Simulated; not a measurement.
Cu2O with an O vacancy, one structure, two calculations

Cell: a supercell of Cu2O (cuprite type, Pn-3m) built from an entry of the Crystallography Open Database (COD), with the ions relaxed around the defect (PBE).

Space group P-43m (No. 215); a = 8.5200 Å.

```csv
site,Wyckoff,site symmetry,x,y,z
Cu1,4e,.3m,0.1033,0.1033,0.1033
Cu2,12i,..m,0.1233,0.1233,0.6287
Cu4,12i,..m,0.1212,0.6305,0.6305
Cu8,4e,.3m,0.6249,0.6249,0.6249
O33,3d,-42.m,0.0000,0.0000,0.5000
O35,3c,-42.m,0.0000,0.5000,0.5000
O39,1b,-43m,0.5000,0.5000,0.5000
O40,4e,.3m,0.2376,0.2376,0.2376
O41,4e,.3m,0.2505,0.2505,0.7495
```

One atom of each set is listed.

First run. Level of theory: DFT, PBE, plane waves and PAW, scalar-relativistic, 420 eV cutoff, Γ-centred 2×2×2 k-points, Fermi–Dirac smearing 0.01 eV, cell charge +2.

| site | V_zz (10²¹ V/m²) | η |
| --- | --- | --- |
| Cu1 | -4.82 | 0.00 |
| Cu2 | -4.19 | 0.05 |
| Cu4 | -3.73 | 0.08 |
| Cu8 | -4.28 | 0.00 |
| O33 | 0.60 | 0.00 |
| O35 | -0.46 | 0.00 |
| O40 | -0.13 | 0.00 |
| O41 | 0.57 | 0.00 |

Second run. The same atoms and settings, except that the functional is r2SCAN and the cutoff is 500 eV.

Question: What does the second run give?

Answer: 

```json
{"site": "Cu1", "V_zz": "-6.51", "η": "0.00", "change of V_zz": "-1.69"}
{"site": "Cu2", "V_zz": "-6.55", "η": "0.02", "change of V_zz": "-2.36"}
{"site": "Cu4", "V_zz": "-6.00", "η": "0.05", "change of V_zz": "-2.27"}
{"site": "Cu8", "V_zz": "-6.63", "η": "0.00", "change of V_zz": "-2.35"}
{"site": "O33", "V_zz": "0.59", "η": "0.00", "change of V_zz": "-0.01"}
{"site": "O35", "V_zz": "-0.45", "η": "0.00", "change of V_zz": "+0.01"}
{"site": "O40", "V_zz": "-0.20", "η": "0.00", "change of V_zz": "-0.07"}
{"site": "O41", "V_zz": "0.59", "η": "0.00", "change of V_zz": "+0.02"}
```

The largest change of V_zz is on Cu2, from -4.19 to -6.55. In per cent, |V_zz| changes by +35 to +61 on Cu (all sites that start above 2). Sites without a gradient aren't listed.

The run isn't spin-polarised, and a state with spin may lie lower. The defect repeats with the cell of 47 atoms, so it feels its images: sites between two images don't show the values beside a lone defect, and zeros or small values of η there can come from the images' arrangement. Cu carries a gradient in the pure host already, so the values there aren't the defect's effect alone. The relaxation keeps the symmetry of the vacancy's site, so distortions that break it, Jahn–Teller ones too, aren't explored. A uniform background compensates the cell's charge. The defect cell has no gap above 0.1 eV on its mesh, so the values can hang on the smearing and the k-mesh. Semilocal functionals underestimate gradients at Cu(I) with two or three neighbours, in Cu₂O by a fifth to nearly a half.

Of two timed runs behind this (inputs of 47 atoms), the shorter took 39 s of wall time and the longer 65 s, on 4 threads of Intel Xeon 6975P-C (Granite Rapids). Launch command: `dft run input.yaml --threads 4 --pin off --max-ram 8192MiB --backend cpu --events-out ev --progress --plain --runs-dir out`. The machines were shared, and the program was a development build.
